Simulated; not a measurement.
A plane-wave DFT run (scalar-relativistic PAW potentials unless the input names others): input and command.

```yaml
crystal:
  lattice:
    - [-0.0992997375, 2.647993, 2.647993]
    - [2.5486932625, 0.0, 2.5486932625]
    - [2.647993, 2.647993, -0.0992997375]
  atoms:
    - { symbol: "Y", position: [0.0, 0.0, 0.0] }
    - { symbol: "N", position: [0.75, 0.75, 0.75] }
basis:
  ecutwfc: 420
kpoints:
  mp_grid: { grid: [10, 10, 10] }
hamiltonian:
  xc: lda
scf:
  occupations: { method: fermi_dirac, width: 0.3 }
  n_extra_bands: 0
  max_iter: 75
output:
  forces: true
  eigenvalues: true
  stress: true
```

```bash
dft run input.yaml --threads 1 --pin off --max-ram 1228MiB --backend cpu --events-out ev --progress --plain --runs-dir out
```

Q: What is wrong with this input?

A: The program refuses it, because of too few bands (scf.n_extra_bands: not typed → 0). Also changed, but not at fault: scf.occupations: {"method": "gaussian", "width": 0.05} → {"method": "fermi_dirac", "width": 0.3}. With the sound run's settings it is accepted.

Abridged log:
```
Error: inconsistent input (scf.n_extra_bands, scf.occupations.method): n_bands = 8 leaves no empty band above the 8 bands per channel that the deck's 16 electrons occupy, and the occupations search for the Fermi level (a smearing at a finite width, or tetrahedra): a level found among occupied bands alone can fill a metal as an insulator; raise scf.n_extra_bands until at least 9 bands are solved (omitted, it auto-derives to 13) (see scf.n_extra_bands in the input reference)
```